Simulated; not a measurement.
**TaAlO$_{4}$, a database entry at a rescaled volume**

```xyz
12
Lattice="0.0000 3.8158 0.0000 6.1315 -1.9079 0.0000 1.9857 0.0000 -6.2071" Properties=species:S:1:pos:R:3 pbc="T T T"
Ta    2.8174    0.0000   -4.7627
Ta    5.2998    1.9079   -1.4444
Al    2.8099    0.0000   -1.1322
Al    5.3073    1.9079   -5.0749
O     2.6703    0.0000   -2.9422
O     5.4469    1.9079   -3.2649
O     4.9206    0.0000   -5.3381
O     3.1966    1.9079   -0.8690
O     0.9773    0.0000   -0.8317
O     7.1398    1.9079   -5.3753
O     3.3054    1.9079   -4.9657
O     4.8118    0.0000   -1.2414
```

Method: r2SCAN, no spin polarisation; PAW, plane waves to 500 eV, 5×5×3 Γ-centred mesh, fermi-dirac occupations (width 0.1 eV), atoms fixed.

Contacts: Ta–O at 1.83 Å: least valence density 1.28 e/Å³ and ELF 0.29 there. Al–O at 1.82 Å is left out, since its least density falls inside a PAW sphere. Both are smooth PAW fields, read partly inside the augmentation spheres.
Band edges: Within 0.7 eV of the edges, the states project mainly on O p (96 %) below the gap and on Ta d (78 %) and O p (16 %) above it.
Formation energy: -3.19 eV an atom against the elements' usual phases (free molecules for gases, crystals otherwise, with no correction for O₂ or N₂), so it is bound against them; other compounds may still compete. Relaxing would lower it.
Stress: The pressure is -6.7 GPa (compression positive), so with the atoms held at these fractions the cell would first shrink.
Electronic structure: The gap is 4.47 eV, indirect (the least direct gap found is 4.81 eV).
Forces: The largest is on O5 (and as large on other atoms): 0.62 eV/Å, components (0.11, 0.00, -0.61). It makes 165° with the line to a nearest neighbour, Al3 at 1.82 Å, pointing away from it.

Origin: a database entry at a rescaled volume.

The run behind this (12 atoms in its input) needed 50 s of wall time on one thread (processor not recorded). The program was a development build.
